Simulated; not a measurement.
## TiSiAg2O5 — ⁴⁷Ti NMR of the central transition

Cell: a Materials Project structure (computed, not necessarily an observed phase), taken as it stands.

```
Ti Si Ag O
1.0
     6.55907    0.00000    0.00000
     0.00000    6.55907    0.00000
     0.00000    0.00000    5.52765
Ti Si Ag O
2 2 4 10
Direct
  0.00000 0.50000 0.93692
  0.50000 0.00000 0.06308
  0.50000 0.50000 0.00000
  0.00000 0.00000 0.00000
  0.25000 0.25000 0.50000
  0.75000 0.75000 0.50000
  0.25000 0.75000 0.50000
  0.75000 0.25000 0.50000
  0.29249 0.50000 0.83171
  0.70751 0.50000 0.83171
  0.79249 0.00000 0.16830
  0.20751 0.00000 0.16830
  0.50000 0.70751 0.16830
  0.50000 0.29249 0.16830
  0.00000 0.20751 0.83171
  0.00000 0.79249 0.83171
  0.00000 0.50000 0.24655
  0.50000 0.00000 0.75345
```

Sites (sets of like atoms) are named by element and the number of their first atom in this list.

Computed with an electronic-structure code: DFT, PBE, plane waves and PAW, with spin–orbit coupling, 420 eV cutoff, Γ-centred 3×3×4 k-points, Fermi–Dirac smearing 0.02 eV.

⁴⁷Ti has I = 5/2 and Q = 302.0 mb (Pyykkö 2018); at 16.4 T its Larmor frequency is ν₀ = 39.4 MHz. Only the quadrupole interaction is simulated: positions count from each site's isotropic chemical shift, and J coupling is left out, as are shift anisotropy and dipolar coupling, which fast spinning averages.

Problem. Simulate the second-order pattern (fast magic-angle spinning, Gaussian broadening 1 kHz) of site Ti (5 O at 1.71–2.00 Å).

Solution. The calculation gives C_Q = 8.14 MHz and η = 0.00, so ν_Q = 1.22 MHz and the centre of gravity lies at -256 ppm (-10.1 kHz).

```tsv
offset (kHz)	height
-26.22	0
-25.45	1
-24.68	4
-23.91	5
-23.13	5
-22.36	5
-21.59	6
-20.82	6
-20.05	6
-19.27	6
-18.50	6
-17.73	6
-16.96	8
-16.18	37
-15.41	79
-14.64	60
-13.87	47
-13.10	41
-12.32	39
-11.55	37
-10.78	37
-10.01	36
-9.23	37
-8.46	38
-7.69	40
-6.92	43
-6.15	48
-5.37	57
-4.60	80
-3.83	100
-3.06	30
-2.28	1
```

An axis of threefold or higher order runs through Ti, so V_zz lies along it and η is zero.

The largest force is 0.3 eV/Å, so the atoms aren't at the calculated equilibrium and relaxing them would move these values.

Hardware: 1 thread of Arm Neoverse V2 (aarch64; 8 cores open to the job, memory cap 2.5 GiB, no GPU), a shared host with a load of 0.2 a core. Wall time 3.2 min, CPU time 3.2 min, peak memory 1.5 GiB.
